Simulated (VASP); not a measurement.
# TiH2 (I4/mmm) in VASP: further runs, part 5 of 7

VASP 6.6.1. The steps go on from the part before.

### 69 Equation of state, PBE, 7.03 Å³/atom

INCAR reads:

```
SYSTEM = TiH2
PREC = Accurate
ENCUT = 300
EDIFF = 1E-6
ISMEAR = -1
SIGMA = 0.15
LREAL = .FALSE.
LASPH = .TRUE.
NELM = 100
ALGO = Normal
ISIF = 2
LWAVE = .FALSE.
LCHARG = .FALSE.
GGA = PE
ADDGRID = .FALSE.
```

KPOINTS reads:

```
regular mesh
0
G
  10 10 10
  0 0 0
```

POSCAR reads:

```
TiH2
1.0
   -1.5803726348      1.5803726348      2.1119480214
    1.5803726348     -1.5803726348      2.1119480214
    1.5803726348      1.5803726348     -2.1119480214
Ti H
1 2
Direct
    0.0000000000      0.0000000000      0.0000000000
    0.2500000000      0.7500000000      0.5000000000
    0.7500000000      0.2500000000      0.5000000000
```

Potentials or basis: VASP PAW PBE potentials, release 64 (Ti_sv, H).

Started as:

```sh
$ cat potpaw_PBE.64/Ti_sv/POTCAR potpaw_PBE.64/H/POTCAR > POTCAR
$ mpirun -np 1 vasp_std > vasp.out
```

Run time: 9.5 s. Hardware: 1 thread of AMD EPYC 7R13 (Zen 3), shared host; peak memory 0.09 GiB.

The run converged, but some of its settings lie outside the range that counts as converged, so its numbers aren't taken as properties of the crystal.

What came out:

| Item | Value |
| --- | --- |
| Free energy | -16.0839 eV |
| Band gap on the k mesh | none (metal or under the smearing width) |

Caveat: the cutoff is under 1.25 times the usual one of these potentials, so pressure, stress and relaxed cells hold a basis-set (Pulay) error.

### 70 Equation of state, PBE, 7.47 Å³/atom

INCAR is that of step 69.

KPOINTS is that of step 69.

POSCAR reads:

```
TiH2
1.0
   -1.6123079588      1.6123079588      2.1546251362
    1.6123079588     -1.6123079588      2.1546251362
    1.6123079588      1.6123079588     -2.1546251362
Ti H
1 2
Direct
    0.0000000000      0.0000000000      0.0000000000
    0.2500000000      0.7500000000      0.5000000000
    0.7500000000      0.2500000000      0.5000000000
```

Started as:

```sh
$ cat potpaw_PBE.64/Ti_sv/POTCAR potpaw_PBE.64/H/POTCAR > POTCAR
$ mpirun -np 1 vasp_std > vasp.out
```

Wall time 9.3 s (1 thread of AMD EPYC 7R13 (Zen 3), shared host); peak memory 0.09 GiB.

The run converged, but some of its settings lie outside the range that counts as converged, so its numbers aren't taken as properties of the crystal.

Results:

- Free energy: -16.0821 eV
- Band gap on the k mesh: none (metal or under the smearing width)

Caveat: the cutoff is under 1.25 times the usual one of these potentials, so pressure, stress and relaxed cells hold a basis-set (Pulay) error.

### 71 Equation of state, PBE, 7.03 Å³/atom

Changes to INCAR since step 70:

```diff
@@ -2,3 +2,3 @@
 PREC = Accurate
-ENCUT = 300
+ENCUT = 500
 EDIFF = 1E-6
```

KPOINTS reads:

```
regular mesh
0
G
  8 8 8
  0 0 0
```

POSCAR reads:

```
TiH2
1.0
   -1.5803726348      1.5803726348      2.1119480214
    1.5803726348     -1.5803726348      2.1119480214
    1.5803726348      1.5803726348     -2.1119480214
Ti H
1 2
Direct
    0.0000000000      0.0000000000      0.0000000000
    0.2500000000      0.7500000000      0.5000000000
    0.7500000000      0.2500000000      0.5000000000
```

Started as:

```sh
$ cat potpaw_PBE.64/Ti_sv/POTCAR potpaw_PBE.64/H/POTCAR > POTCAR
$ mpirun -np 1 vasp_std > vasp.out
```

It took 11 s on 1 thread of AMD EPYC 7R13 (Zen 3), shared host; peak memory 0.11 GiB.

The run converged, but some of its settings lie outside the range that counts as converged, so its numbers aren't taken as properties of the crystal.

What came out:

- Free energy: -16.1208 eV
- Pressure: 3.7 GPa
- Band gap on the k mesh: none (metal or under the smearing width)

### 72 Equation of state, PBE, 7.47 Å³/atom

INCAR is that of step 71.

KPOINTS is that of step 71.

POSCAR reads:

```
TiH2
1.0
   -1.6123079588      1.6123079588      2.1546251362
    1.6123079588     -1.6123079588      2.1546251362
    1.6123079588      1.6123079588     -2.1546251362
Ti H
1 2
Direct
    0.0000000000      0.0000000000      0.0000000000
    0.2500000000      0.7500000000      0.5000000000
    0.7500000000      0.2500000000      0.5000000000
```

Potentials or basis: VASP PAW PBE potentials, release 64 (Ti_sv, H).

Started as:

```sh
$ cat potpaw_PBE.64/Ti_sv/POTCAR potpaw_PBE.64/H/POTCAR > POTCAR
$ mpirun -np 1 vasp_std > vasp.out
```

It took 12 s on 1 thread of AMD EPYC 7R13 (Zen 3), shared host; peak memory 0.12 GiB.

The run converged, but some of its settings lie outside the range that counts as converged, so its numbers aren't taken as properties of the crystal.

Results:

* Free energy: -16.1185 eV
* Pressure: -4.5 GPa
* Band gap on the k mesh: none (metal or under the smearing width)

### 73 Equation of state, PBE, 7.03 Å³/atom

Changes to INCAR since step 72:

```diff
@@ -2,3 +2,3 @@
 PREC = Accurate
-ENCUT = 500
+ENCUT = 350
 EDIFF = 1E-6
```

KPOINTS reads:

```
regular mesh
0
G
  10 10 10
  0 0 0
```

POSCAR reads:

```
TiH2
1.0
   -1.5803726348      1.5803726348      2.1119480214
    1.5803726348     -1.5803726348      2.1119480214
    1.5803726348      1.5803726348     -2.1119480214
Ti H
1 2
Direct
    0.0000000000      0.0000000000      0.0000000000
    0.2500000000      0.7500000000      0.5000000000
    0.7500000000      0.2500000000      0.5000000000
```

Started as:

```sh
$ cat potpaw_PBE.64/Ti_sv/POTCAR potpaw_PBE.64/H/POTCAR > POTCAR
$ mpirun -np 1 vasp_std > vasp.out
```

Run time: 12 s. Hardware: 1 thread of AMD EPYC 7R13 (Zen 3), shared host; peak memory 0.1 GiB.

The run converged, but some of its settings lie outside the range that counts as converged, so its numbers aren't taken as properties of the crystal.

Results:

* Free energy: -16.0937 eV
* Pressure: 2.0 GPa
* Band gap on the k mesh: none (metal or under the smearing width)

### 74 Equation of state, PBE, 7.47 Å³/atom

INCAR is that of step 73.

KPOINTS is that of step 73.

POSCAR reads:

```
TiH2
1.0
   -1.6123079588      1.6123079588      2.1546251362
    1.6123079588     -1.6123079588      2.1546251362
    1.6123079588      1.6123079588     -2.1546251362
Ti H
1 2
Direct
    0.0000000000      0.0000000000      0.0000000000
    0.2500000000      0.7500000000      0.5000000000
    0.7500000000      0.2500000000      0.5000000000
```

Started as:

```sh
$ cat potpaw_PBE.64/Ti_sv/POTCAR potpaw_PBE.64/H/POTCAR > POTCAR
$ mpirun -np 1 vasp_std > vasp.out
```

Run time: 12 s. Hardware: 1 thread of AMD EPYC 7R13 (Zen 3), shared host; peak memory 0.1 GiB.

These settings aren't checked as converged: the numbers below hold their error.

What came out:

```yaml
Free_energy: -16.0924 eV
Pressure: -6.0 GPa
Band_gap_on_the_k_mesh: none (metal or under the smearing width)
```

### 75 Equation of state, PBE, 7.03 Å³/atom

Changes to INCAR since step 74:

```diff
@@ -2,3 +2,3 @@
 PREC = Accurate
-ENCUT = 350
+ENCUT = 600
 EDIFF = 1E-6
```

KPOINTS reads:

```
regular mesh
0
G
  8 8 8
  0 0 0
```

POSCAR reads:

```
TiH2
1.0
   -1.5803726348      1.5803726348      2.1119480214
    1.5803726348     -1.5803726348      2.1119480214
    1.5803726348      1.5803726348     -2.1119480214
Ti H
1 2
Direct
    0.0000000000      0.0000000000      0.0000000000
    0.2500000000      0.7500000000      0.5000000000
    0.7500000000      0.2500000000      0.5000000000
```

Potentials or basis: VASP PAW PBE potentials, release 64 (Ti_sv, H).

Started as:

```sh
$ cat potpaw_PBE.64/Ti_sv/POTCAR potpaw_PBE.64/H/POTCAR > POTCAR
$ mpirun -np 1 vasp_std > vasp.out
```

Wall time 18 s (1 thread of AMD EPYC 7R13 (Zen 3), shared host); peak memory 0.14 GiB.

The run converged, but some of its settings lie outside the range that counts as converged, so its numbers aren't taken as properties of the crystal.

What came out:

```yaml
Free_energy: -16.1230 eV
Pressure: 3.9 GPa
Band_gap_on_the_k_mesh: none (metal or under the smearing width)
```

### 76 Equation of state, PBE, 7.47 Å³/atom

INCAR is that of step 75.

KPOINTS is that of step 75.

POSCAR reads:

```
TiH2
1.0
   -1.6123079588      1.6123079588      2.1546251362
    1.6123079588     -1.6123079588      2.1546251362
    1.6123079588      1.6123079588     -2.1546251362
Ti H
1 2
Direct
    0.0000000000      0.0000000000      0.0000000000
    0.2500000000      0.7500000000      0.5000000000
    0.7500000000      0.2500000000      0.5000000000
```

Started as:

```sh
$ cat potpaw_PBE.64/Ti_sv/POTCAR potpaw_PBE.64/H/POTCAR > POTCAR
$ mpirun -np 1 vasp_std > vasp.out
```

It took 19 s on 1 thread of AMD EPYC 7R13 (Zen 3), shared host; peak memory 0.14 GiB.

These settings aren't checked as converged: the numbers below hold their error.

What came out:

```
Free energy            : -16.1206 eV
Pressure               : -4.3 GPa
Band gap on the k mesh : none (metal or under the smearing width)
```

### 77 Equation of state, PBE, 7.03 Å³/atom

Changes to INCAR since step 76:

```diff
@@ -2,3 +2,3 @@
 PREC = Accurate
-ENCUT = 600
+ENCUT = 400
 EDIFF = 1E-6
```

KPOINTS reads:

```
regular mesh
0
G
  10 10 10
  0 0 0
```

POSCAR reads:

```
TiH2
1.0
   -1.5803726348      1.5803726348      2.1119480214
    1.5803726348     -1.5803726348      2.1119480214
    1.5803726348      1.5803726348     -2.1119480214
Ti H
1 2
Direct
    0.0000000000      0.0000000000      0.0000000000
    0.2500000000      0.7500000000      0.5000000000
    0.7500000000      0.2500000000      0.5000000000
```

Started as:

```sh
$ cat potpaw_PBE.64/Ti_sv/POTCAR potpaw_PBE.64/H/POTCAR > POTCAR
$ mpirun -np 1 vasp_std > vasp.out
```

It took 12 s on 1 thread of AMD EPYC 7R13 (Zen 3), shared host; peak memory 0.1 GiB.

The run converged, but some of its settings lie outside the range that counts as converged, so its numbers aren't taken as properties of the crystal.

What came out:

| Property | Result |
| --- | --- |
| Free energy | -16.1067 eV |
| Pressure | 2.6 GPa |
| Band gap on the k mesh | none (metal or under the smearing width) |

### 78 Equation of state, PBE, 7.47 Å³/atom

INCAR is that of step 77.

KPOINTS is that of step 77.

POSCAR reads:

```
TiH2
1.0
   -1.6123079588      1.6123079588      2.1546251362
    1.6123079588     -1.6123079588      2.1546251362
    1.6123079588      1.6123079588     -2.1546251362
Ti H
1 2
Direct
    0.0000000000      0.0000000000      0.0000000000
    0.2500000000      0.7500000000      0.5000000000
    0.7500000000      0.2500000000      0.5000000000
```

Potentials or basis: VASP PAW PBE potentials, release 64 (Ti_sv, H).

Started as:

```sh
$ cat potpaw_PBE.64/Ti_sv/POTCAR potpaw_PBE.64/H/POTCAR > POTCAR
$ mpirun -np 1 vasp_std > vasp.out
```

It took 12 s on 1 thread of AMD EPYC 7R13 (Zen 3), shared host; peak memory 0.1 GiB.

These settings aren't checked as converged: the numbers below hold their error.

What came out:

```yaml
Free_energy: -16.1064 eV
Pressure: -5.4 GPa
Band_gap_on_the_k_mesh: none (metal or under the smearing width)
```

### 79 Equation of state, PBE, 7.03 Å³/atom

Changes to INCAR since step 78:

```diff
@@ -2,3 +2,3 @@
 PREC = Accurate
-ENCUT = 400
+ENCUT = 250
 EDIFF = 1E-6
```

KPOINTS reads:

```
regular mesh
0
G
  13 13 13
  0 0 0
```

POSCAR reads:

```
TiH2
1.0
   -1.5803726348      1.5803726348      2.1119480214
    1.5803726348     -1.5803726348      2.1119480214
    1.5803726348      1.5803726348     -2.1119480214
Ti H
1 2
Direct
    0.0000000000      0.0000000000      0.0000000000
    0.2500000000      0.7500000000      0.5000000000
    0.7500000000      0.2500000000      0.5000000000
```

Started as:

```sh
$ cat potpaw_PBE.64/Ti_sv/POTCAR potpaw_PBE.64/H/POTCAR > POTCAR
$ mpirun -np 1 vasp_std > vasp.out
```

It took 11 s on 1 thread of AMD EPYC 7R13 (Zen 3), shared host; peak memory 0.09 GiB.

The run converged, but a check on its numbers failed (symmetry, net force, bounds or a known fault of this set-up), so they aren't taken as properties of the crystal.

Caveat: the cutoff lies under the usual one of these potentials, so the numbers hold a large basis-set error.

### 80 Equation of state, PBE, 7.47 Å³/atom

INCAR is that of step 79.

KPOINTS is that of step 79.

POSCAR reads:

```
TiH2
1.0
   -1.6123079588      1.6123079588      2.1546251362
    1.6123079588     -1.6123079588      2.1546251362
    1.6123079588      1.6123079588     -2.1546251362
Ti H
1 2
Direct
    0.0000000000      0.0000000000      0.0000000000
    0.2500000000      0.7500000000      0.5000000000
    0.7500000000      0.2500000000      0.5000000000
```

Started as:

```sh
$ cat potpaw_PBE.64/Ti_sv/POTCAR potpaw_PBE.64/H/POTCAR > POTCAR
$ mpirun -np 1 vasp_std > vasp.out
```

Run time: 12 s. Hardware: 1 thread of AMD EPYC 7R13 (Zen 3), shared host; peak memory 0.1 GiB.

The run converged, but a check on its numbers failed (symmetry, net force, bounds or a known fault of this set-up), so they aren't taken as properties of the crystal.

Caveat: the cutoff lies under the usual one of these potentials, so the numbers hold a large basis-set error.

### 81 Equation of state, PBE, 7.03 Å³/atom

Changes to INCAR since step 80:

```diff
@@ -2,3 +2,3 @@
 PREC = Accurate
-ENCUT = 250
+ENCUT = 500
 EDIFF = 1E-6
```

KPOINTS reads:

```
regular mesh
0
G
  10 10 10
  0 0 0
```

POSCAR reads:

```
TiH2
1.0
   -1.5803726348      1.5803726348      2.1119480214
    1.5803726348     -1.5803726348      2.1119480214
    1.5803726348      1.5803726348     -2.1119480214
Ti H
1 2
Direct
    0.0000000000      0.0000000000      0.0000000000
    0.2500000000      0.7500000000      0.5000000000
    0.7500000000      0.2500000000      0.5000000000
```

Potentials or basis: VASP PAW PBE potentials, release 64 (Ti_sv, H).

Started as:

```sh
$ cat potpaw_PBE.64/Ti_sv/POTCAR potpaw_PBE.64/H/POTCAR > POTCAR
$ mpirun -np 1 vasp_std > vasp.out
```

Wall time 18 s (1 thread of AMD EPYC 7R13 (Zen 3), shared host); peak memory 0.12 GiB.

These settings aren't checked as converged: the numbers below hold their error.

What came out:

```yaml
Free_energy: -16.1214 eV
Pressure: 3.7 GPa
Band_gap_on_the_k_mesh: none (metal or under the smearing width)
```

### 82 Equation of state, PBE, 7.47 Å³/atom

INCAR is that of step 81.

KPOINTS is that of step 81.

POSCAR reads:

```
TiH2
1.0
   -1.6123079588      1.6123079588      2.1546251362
    1.6123079588     -1.6123079588      2.1546251362
    1.6123079588      1.6123079588     -2.1546251362
Ti H
1 2
Direct
    0.0000000000      0.0000000000      0.0000000000
    0.2500000000      0.7500000000      0.5000000000
    0.7500000000      0.2500000000      0.5000000000
```

Started as:

```sh
$ cat potpaw_PBE.64/Ti_sv/POTCAR potpaw_PBE.64/H/POTCAR > POTCAR
$ mpirun -np 1 vasp_std > vasp.out
```

It took 18 s on 1 thread of AMD EPYC 7R13 (Zen 3), shared host; peak memory 0.12 GiB.

The run converged, but some of its settings lie outside the range that counts as converged, so its numbers aren't taken as properties of the crystal.

Results:

| Quantity | Value |
| --- | --- |
| Free energy | -16.1191 eV |
| Pressure | -4.5 GPa |
| Band gap on the k mesh | none (metal or under the smearing width) |

### 83 Equation of state, PBE, 7.03 Å³/atom

Changes to INCAR since step 82:

```diff
@@ -2,3 +2,3 @@
 PREC = Accurate
-ENCUT = 500
+ENCUT = 300
 EDIFF = 1E-6
```

KPOINTS reads:

```
regular mesh
0
G
  13 13 13
  0 0 0
```

POSCAR reads:

```
TiH2
1.0
   -1.5803726348      1.5803726348      2.1119480214
    1.5803726348     -1.5803726348      2.1119480214
    1.5803726348      1.5803726348     -2.1119480214
Ti H
1 2
Direct
    0.0000000000      0.0000000000      0.0000000000
    0.2500000000      0.7500000000      0.5000000000
    0.7500000000      0.2500000000      0.5000000000
```

Started as:

```sh
$ cat potpaw_PBE.64/Ti_sv/POTCAR potpaw_PBE.64/H/POTCAR > POTCAR
$ mpirun -np 1 vasp_std > vasp.out
```

It took 16 s on 1 thread of AMD EPYC 7R13 (Zen 3), shared host; peak memory 0.1 GiB.

These settings aren't checked as converged: the numbers below hold their error.

What came out:

- Free energy: -16.0837 eV
- Band gap on the k mesh: none (metal or under the smearing width)

Caveat: the cutoff is under 1.25 times the usual one of these potentials, so pressure, stress and relaxed cells hold a basis-set (Pulay) error.

### 84 Equation of state, PBE, 7.47 Å³/atom

INCAR is that of step 83.

KPOINTS is that of step 83.

POSCAR reads:

```
TiH2
1.0
   -1.6123079588      1.6123079588      2.1546251362
    1.6123079588     -1.6123079588      2.1546251362
    1.6123079588      1.6123079588     -2.1546251362
Ti H
1 2
Direct
    0.0000000000      0.0000000000      0.0000000000
    0.2500000000      0.7500000000      0.5000000000
    0.7500000000      0.2500000000      0.5000000000
```

Potentials or basis: VASP PAW PBE potentials, release 64 (Ti_sv, H).

Started as:

```sh
$ cat potpaw_PBE.64/Ti_sv/POTCAR potpaw_PBE.64/H/POTCAR > POTCAR
$ mpirun -np 1 vasp_std > vasp.out
```

It took 17 s on 1 thread of AMD EPYC 7R13 (Zen 3), shared host; peak memory 0.1 GiB.

The run converged, but some of its settings lie outside the range that counts as converged, so its numbers aren't taken as properties of the crystal.

Results:

| Item | Value |
| --- | --- |
| Free energy | -16.0823 eV |
| Band gap on the k mesh | none (metal or under the smearing width) |

Caveat: the cutoff is under 1.25 times the usual one of these potentials, so pressure, stress and relaxed cells hold a basis-set (Pulay) error.

### 85 Equation of state, PBE, 7.03 Å³/atom

Changes to INCAR since step 84:

```diff
@@ -2,3 +2,3 @@
 PREC = Accurate
-ENCUT = 300
+ENCUT = 900
 EDIFF = 1E-6
```

KPOINTS reads:

```
regular mesh
0
G
  8 8 8
  0 0 0
```

POSCAR reads:

```
TiH2
1.0
   -1.5803726348      1.5803726348      2.1119480214
    1.5803726348     -1.5803726348      2.1119480214
    1.5803726348      1.5803726348     -2.1119480214
Ti H
1 2
Direct
    0.0000000000      0.0000000000      0.0000000000
    0.2500000000      0.7500000000      0.5000000000
    0.7500000000      0.2500000000      0.5000000000
```

Started as:

```sh
$ cat potpaw_PBE.64/Ti_sv/POTCAR potpaw_PBE.64/H/POTCAR > POTCAR
$ mpirun -np 1 vasp_std > vasp.out
```

Run time: 24 s. Hardware: 1 thread of AMD EPYC 7R13 (Zen 3), shared host; peak memory 0.17 GiB.

These settings aren't checked as converged: the numbers below hold their error.

Results:

* Free energy: -16.1242 eV
* Pressure: 4.0 GPa
* Band gap on the k mesh: none (metal or under the smearing width)

### 86 Equation of state, PBE, 7.47 Å³/atom

INCAR is that of step 85.

KPOINTS is that of step 85.

POSCAR reads:

```
TiH2
1.0
   -1.6123079588      1.6123079588      2.1546251362
    1.6123079588     -1.6123079588      2.1546251362
    1.6123079588      1.6123079588     -2.1546251362
Ti H
1 2
Direct
    0.0000000000      0.0000000000      0.0000000000
    0.2500000000      0.7500000000      0.5000000000
    0.7500000000      0.2500000000      0.5000000000
```

Started as:

```sh
$ cat potpaw_PBE.64/Ti_sv/POTCAR potpaw_PBE.64/H/POTCAR > POTCAR
$ mpirun -np 1 vasp_std > vasp.out
```

Run time: 27 s. Hardware: 1 thread of AMD EPYC 7R13 (Zen 3), shared host; peak memory 0.17 GiB.

The run converged, but some of its settings lie outside the range that counts as converged, so its numbers aren't taken as properties of the crystal.

What came out:

| Property | Result |
| --- | --- |
| Free energy | -16.1215 eV |
| Pressure | -4.3 GPa |
| Band gap on the k mesh | none (metal or under the smearing width) |

### 87 Equation of state, PBE, 7.03 Å³/atom

Changes to INCAR since step 86:

```diff
@@ -2,3 +2,3 @@
 PREC = Accurate
-ENCUT = 900
+ENCUT = 350
 EDIFF = 1E-6
```

KPOINTS reads:

```
regular mesh
0
G
  13 13 13
  0 0 0
```

POSCAR reads:

```
TiH2
1.0
   -1.5803726348      1.5803726348      2.1119480214
    1.5803726348     -1.5803726348      2.1119480214
    1.5803726348      1.5803726348     -2.1119480214
Ti H
1 2
Direct
    0.0000000000      0.0000000000      0.0000000000
    0.2500000000      0.7500000000      0.5000000000
    0.7500000000      0.2500000000      0.5000000000
```

Potentials or basis: VASP PAW PBE potentials, release 64 (Ti_sv, H).

Started as:

```sh
$ cat potpaw_PBE.64/Ti_sv/POTCAR potpaw_PBE.64/H/POTCAR > POTCAR
$ mpirun -np 1 vasp_std > vasp.out
```

Wall time 21 s (1 thread of AMD EPYC 7R13 (Zen 3), shared host); peak memory 0.11 GiB.

These settings aren't checked as converged: the numbers below hold their error.

Results:

```yaml
Free_energy: -16.0938 eV
Pressure: 2.0 GPa
Band_gap_on_the_k_mesh: none (metal or under the smearing width)
```

(Continued in part 6 of 7.)
